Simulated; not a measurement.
# TaRu: a tetragonal deformation path

The task, for TaRu: look for other minima along a tetragonal path.

Method: DFT PBE, scalar-relativistic, plane waves, PAW.

### Step 1. The structure to begin with

The structure is cubic, space group Pm-3m (No. 221). Conventional cell: a = 3.187 Å, b = 3.187 Å, c = 3.187 Å, α = 90.00°, β = 90.00°, γ = 90.00°. Around Ta (site symmetry m-3m) lie 8 Ru at 2.76 Å. Ru (site symmetry m-3m) is surrounded by 8 Ta at 2.76 Å.

Coordinates:

```xyz
2
Lattice="3.1870 0.0000 0.0000 0.0000 3.1870 0.0000 0.0000 0.0000 3.1870" Properties=species:S:1:pos:R:3 pbc="T T T"
Ta    1.5935    1.5935    1.5935
Ru    0.0000    0.0000    0.0000
```

No relaxation comes first: the listed cell is the starting point.

### Step 2. Setting up a tetragonal deformation path

At fixed volume and fractional coordinates, lengths along (0.000, 0.000, 1.000) are scaled against those across it; ρ is that ratio over its starting value.

### Step 3. Point ρ = 0.707

File input.yaml:

```yaml
crystal:
  lattice:
    - [3.5774666364, 0.0, 0.0]
    - [0.0, 3.5774666364, 0.0]
    - [0.0, 0.0, 2.529268912]
  atoms:
    - { symbol: Ta, position: [0.5, 0.5, 0.5] }
    - { symbol: Ru, position: [0.0, 0.0, 0.0] }
basis:
  ecutwfc: 420
kpoints:
  mp_grid: { grid: [16, 16, 16] }
hamiltonian:
  xc: pbe
scf:
  occupations: { method: methfessel_paxton, width: 0.02 }
output:
  forces: true
  stress: true
  eigenvalues: true
```

On the command line:

```
dft run input.yaml --threads 1 --pin off --max-ram 2560MiB --backend cpu --events-out ev --progress --plain --runs-dir out
```

The session goes on with these runs: ρ = 1.414; point ρ = 0.850; ρ = 1.200; point ρ = 0.780; point ρ = 1.300; ρ = 0.920; ρ = 1.100; ρ = 0.650; ρ = 1.500; ρ = 0.960; ρ = 1.050.

Q: Predict the outcome of this session. Wanted: highest point.

As calculated:

| quantity | value |
| --- | --- |
| highest point | 877.4 meV/atom at ρ = 0.650 |

Cutoff, mesh or smearing here differ from converged choices, so read the numbers with care. The energy drops below the reference, by 33.8 meV/atom at ρ = 1.100; the cell was taken as given and not relaxed at this level. Further dips among the sampled points: ρ = 0.960 (-8.4 meV/atom); whether they survive relaxation was not tested. Spin-orbit coupling is left out for Ta.

Timing: 12 of the runs behind this (PBE single point; inputs of 2 atoms) needed 7.5 to 12 s of wall time each (median 8.3 s), on one thread of Intel Xeon Platinum 8375C (Ice Lake). The hosts were shared with other jobs. The program was a development build.
